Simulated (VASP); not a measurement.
Write the native input for VASP 6.6.1 that does the following.

| Item | Value |
| --- | --- |
| Task | single point |
| Functional | AM05 |
| Dispersion | D4 |
| Potentials or basis | VASP PAW PBE potentials, release 64 (Rb_pv, Cl) |
| Cutoff | 500 eV |
| k mesh | 7 × 7 × 7 |
| Occupations | gaussian, width 0.1 eV |
| Spin | no spin polarisation |
| Monkhorst-Pack mesh | yes |
| Further INCAR settings | ADDGRID = True; ALGO = Normal; EDIFF = 1e-07; NBANDS = 8 |

The structure of RbCl lies in POSCAR:

```
RbCl
1.0
    3.8827751984      0.0000000000      0.0000000000
    0.0000000000      3.8827751984      0.0000000000
    0.0000000000      0.0000000000      3.8827751984
Rb Cl
1 1
Direct
    0.0000000000      0.0000000000      0.0000000000
    0.5000000000      0.5000000000      0.5000000000
```

Measurements of this composition are mostly on another form, of space group No. 225.

The cell isn't the ideal one: volume scaled by 0.96.

One way to write it, as run:

INCAR

```
SYSTEM = RbCl
  PREC = Accurate
  ENCUT = 500
  EDIFF = 1E-7
  ISMEAR = 0
  SIGMA = 0.1
  LREAL = .FALSE.
  LASPH = .TRUE.
  NELM = 100
  ALGO = Normal
  ISIF = 2
  LWAVE = .FALSE.
  LCHARG = .FALSE.
  GGA = AM
  IVDW = 13
  ADDGRID = .TRUE.
  NBANDS = 8
```

KPOINTS

```
Automatic mesh
0
Monkhorst
  7 7 7
  0 0 0
```

Potentials or basis: VASP PAW PBE potentials, release 64 (Rb_pv, Cl).

Command:

```console
$ cat potpaw_PBE.64/Rb_pv/POTCAR potpaw_PBE.64/Cl/POTCAR > POTCAR
$ mpirun -np 1 vasp_std > vasp.out
```

It gave:

```yaml
Pressure: 1.1 GPa
Dispersion_energy_per_atom: -0.078 eV
```

Caveat: the PAW data sets were made with another functional, which shifts forces and pressure a little.

Run time: 20 s on 1 thread of Intel(R) Xeon(R) Platinum 8488C (Sapphire Rapids), with other jobs on the host, peak memory 0.26 GiB.
